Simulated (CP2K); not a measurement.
## SnAs under changes of volume

One of the cells (22.918 Å³/atom); the others are scaled copies at fixed shape and fractional positions:

```
Sn As
1.0
     4.01707    0.00000    0.00000
     2.00854    3.47889    0.00000
     2.00854    1.15963    3.27993
Sn As
1 1
Cartesian
  0.0000 0.0000 0.0000
  4.0171 2.3193 1.6400
```

- Program: CP2K 2026.2
- Functional: LDA
- Potentials or basis: GTH_POTENTIALS Sn GTH-PADE-q4, As GTH-PADE-q5; TZVP-MOLOPT-PBE-GTH basis
- Density cutoff: 6123 eV
- k mesh: 8 × 8 × 8
- Occupations: fermi-dirac, width 0.05 eV
- Spin: no spin polarisation

```csv
volume (Å³/atom),energy over the lowest point (meV/atom),pressure (GPa)
21.543,14.25,4.4
22.002,?,?
22.460,0.05,0.8
22.918,0.00,-0.7
23.377,3.91,-2.0
23.835,11.40,-3.2
24.294,22.19,-4.3
```

Question: What does the run at 22.002 Å³/atom give?

Answer: Energy over the lowest point 4.59 meV/atom; pressure 2.5 GPa.

Worked out: A Birch-Murnaghan fit of order 3 (a polynomial in V^(-2/3)) to the other rows has its minimum at 22.70 Å³/atom with B0 = V·E''(V) = 73 GPa and B' = 4.5. It gives 4.64 meV/atom at 22.002 Å³/atom, against the run's 4.59, and -dE/dV = 2.4 GPa, against 2.5.

Energies are extrapolated to zero smearing.

Caveats: the basis of atomic orbitals isn't converged, which shifts pressures, moduli and gaps.

Timing: 7 timed runs behind this (LDA single point; inputs of 2 atoms) needed 8.4 to 12 s of wall time each (median 10 s), on 2 threads of Arm Neoverse V2. Launch command: `OMP_NUM_THREADS=2 cp2k.psmp -i snas_eos.inp -o snas_eos.out`. The hosts were shared, so the times are rough.
